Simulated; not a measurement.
# MoS₂: clamped-ion strain scan

The calculation used DFT PBE+D3(BJ), scalar-relativistic, plane waves, PAW. Cutoff 420 eV, Γ-centred 12×12×12 k-points, Gaussian smearing of 0.05 eV. No spin polarisation. Energies are free energies at this smearing, counted from the undisturbed cell; pressure is positive in compression.

The undisturbed cell (relaxed at this level):

```yaml
crystal:
  lattice:
    - [1.57647, 0.91018, 5.99653]
    - [-1.57647, 0.91018, 5.99653]
    - [0.00000, -1.82036, 5.99653]
  atoms:
    - { symbol: Mo, position: [0.00002, 0.00002, 0.00002] }
    - { symbol: S, position: [0.75356, 0.75356, 0.75356] }
    - { symbol: S, position: [0.57972, 0.57972, 0.57972] }
```

The cell is strained by ε times the Voigt pattern (0, 0, 0, 0, 0, 1) (xx, yy, zz, yz, xz, xy; engineering shear) with fractional coordinates fixed.

| ε | ΔE (meV/atom) | stress summed along the pattern (GPa, tension positive) | pressure (GPa) | gap on the mesh (eV) |
| --- | --- | --- | --- | --- |
| -0.0400 | 8.2 | -3.80 | 0.2 | 0.80 |
| -0.0200 | 2.0 | -1.90 | 0.1 | 0.79 |
| 0.0000 | 0.0 | 0.00 | 0.0 | 0.79 |
| 0.0300 | 4.6 | ? | ? | 0.79 |

Task: Give the withheld values.

Result: stress summed along the pattern (GPa, tension positive) at ε = 0.0300: 2.85; pressure (GPa) at ε = 0.0300: 0.1.

Cost: 4 runs of about 2 core-minutes in all, on Intel Xeon 6975P-C (Granite Rapids) (shared hosts).